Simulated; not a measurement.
# CdSe: the effect of functional

CdSe:

```
Cd Se
1.0
     0.00000    2.91178    2.91178
     2.91178    0.00000    2.91178
     2.91178    2.91178    0.00000
Cd Se
1 1
Direct
  0.00000 0.00000 0.00000
  0.50000 0.50000 0.50000
```

Measurements of this composition are mostly on another form, of space group No. 186.

The cell isn't the ideal one: volume scaled by 1.04.

Alike in all runs:

- Program: an electronic-structure code
- Task: single point
- Potentials or basis: all-electron LAPW, scalar-relativistic
- Cutoff: 211 eV (chosen from the basis error)
- Basis error allowed: 0.001 eV/atom
- k mesh: 8 × 8 × 8
- Occupations: fermi-dirac, width 0.05 eV
- Spin: no spin polarisation

Task: One run gave: pressure -4.2 GPa. Which functional did it use?
A. LDA
B. r2SCAN
C. PBEsol

Result: B.

```tsv
functional	pressure (GPa)
LDA	-7.7
PBEsol	-5.7
r2SCAN	-4.2
```

Timing: 3 timed runs behind this (inputs of 2 atoms) took 7.3 to 11 s of wall time each, on one thread of Arm Neoverse V1. The hosts were shared, so the times are rough. The program was a development build.
